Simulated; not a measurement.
## Al3Ni2: an elastic constant from a strain scan

Theory: DFT PBE, scalar-relativistic, plane waves, PAW. Settings: plane waves to 420 eV, k-mesh 15×15×10 (Γ-centred), Gaussian smearing 0.15 eV. No spin polarisation. A magnetic state may lie lower. Energies are free energies at this smearing, counted from the undisturbed cell; pressure is positive in compression.

Zero of the scan (relaxed at this level):

```yaml
crystal:
  lattice:
    - [4.04274, 0.00000, 0.00000]
    - [-2.02137, 3.50112, 0.00000]
    - [0.00000, 0.00000, 4.90537]
  atoms:
    - { symbol: Al, position: [0.00000, 0.00000, 0.00000] }
    - { symbol: Al, position: [0.33333, 0.66667, 0.64762] }
    - { symbol: Al, position: [0.66667, 0.33333, 0.35238] }
    - { symbol: Ni, position: [0.33333, 0.66667, 0.14658] }
    - { symbol: Ni, position: [0.66667, 0.33333, 0.85342] }
```

The cell is strained by ε times the Voigt pattern (1, 1, 0, 0, 0, 0) (xx, yy, zz, yz, xz, xy; engineering shear) with fractional coordinates fixed. The cell holds 5 atoms in V0 = 69.43 Å³. The stress column is τ = (1/V0) dE/dε, got from the stress tensor σ (compression positive) at each point as −det(1 + εP) σ : P(1 + εP)⁻¹, with P the pattern as a tensor.

| ε | ΔE (meV/atom) | τ (GPa) |
| --- | --- | --- |
| -0.1000 | 375.038 | -99.309 |
| -0.0750 | 195.759 | -67.035 |
| -0.0500 | 80.705 | -40.026 |
| -0.0250 | 18.763 | -17.917 |
| 0.0000 | 0.000 | -0.041 |
| 0.0250 | 16.223 | 14.533 |
| 0.0500 | 61.062 | 26.424 |
| 0.0750 | 128.957 | 35.847 |
| 0.0875 | 169.933 | 39.701 |
| 0.1000 | ? | ? |

Q: Which combination of elastic constants does this scan measure, and how large is it?

A: For small ε, τ = τ0 + Kε with K = pᵀCp, which for this pattern is C11 + C22 + 2 C12 in the Cartesian frame shown. The parabola through τ at ε = -0.0250, 0 and 0.0250 has slope K = 649 GPa at zero. The energies per cell, E = NΔE, of the same two points give K = 2[E(ε₊)/ε₊ − E(ε₋)/ε₋]/[(ε₊ − ε₋)V0] = 646 GPa, in agreement. These are clamped-ion values.

Q: Predict the withheld row at ε = 0.1000 from the harmonic law, and compare.

A: ΔE = V0(τ0 ε + Kε²/2)/N = 280.892 meV/atom and τ = 64.86 GPa. The calculation gives 214.789 meV/atom and 43.01 GPa: the energy lies 24 % below the harmonic value, as bonds soften when stretched.

Forces appear on the atoms along this scan, and letting them relax would lower the energy and soften the response. In a metal these slopes depend on the k mesh and the smearing.

Cost: 10 of the runs behind this (PBE single point; inputs of 5 atoms) needed 20 to 32 s of wall time each (median 24 s), on one thread (processor not recorded). The program was a development build.
